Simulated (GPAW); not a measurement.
MgB2:

```
CELL_PARAMETERS angstrom
3.08500 0.00000 0.00000
-1.54250 2.67169 0.00000
0.00000 0.00000 3.52300
ATOMIC_POSITIONS crystal
Mg 0.00000 0.00000 0.00000
B 0.66667 0.33333 0.50000
B 0.33333 0.66667 0.50000
```

* Program: GPAW 26.7.0
* Task: relaxation of cell and atoms
* Functional: PBEsol
* Dispersion: D4
* Potentials or basis: PAW data sets generated in the run's folder for this functional
* Cutoff: 800 eV
* Basis: pw
* k mesh: 7 × 7 × 6
* Occupations: fermi-dirac, width 0.05 eV
* Spin: no spin polarisation

At the start: pressure -5.5 GPa; volume 9.68 Å³/atom.

Q: Where does the relaxation end?

A: Over 7 steps the energy falls by 5.8 meV/atom and the volume is 9.34 Å³/atom (-3.5 %); space group P6/mmm (No. 191, to 0.05 Å).

Step by step:
```
step  energy change (eV)  largest force (eV/Å)  pressure (GPa)  volume (Å³)
   1              0.0000                0.0000           -5.50        29.04
   2             -0.0044                0.0000           -4.80        28.90
   3             -0.0170                0.0000            0.06        28.01
   4             -0.0171                0.0000           -0.08        28.03
   5             -0.0172                0.0000           -0.25        28.05
   6             -0.0173                0.0000           -0.25        28.04
   7             -0.0173                0.0000           -0.11        28.01
```

Final structure:
```
Mg B
1.0
     3.04923    0.00000    0.00000
    -1.52461    2.64071    0.00000
     0.00000    0.00000    3.47819
Mg B
1 2
Cartesian
  0.0000 0.0000 0.0000
  1.5246 0.8802 1.7391
  0.0000 1.7605 1.7391
```

Caveat: the real-space grid changes only in steps as the cell moves; pairwise dispersion overbinds metals, which lowers pressure and volume.

The PBEsol+D4 cell relaxation behind this (3 atoms in its input) took 4.8 min of wall time on one thread of Intel Xeon at 2.5 GHz (Skylake/Cascade Lake). The host was shared, so the time is rough.
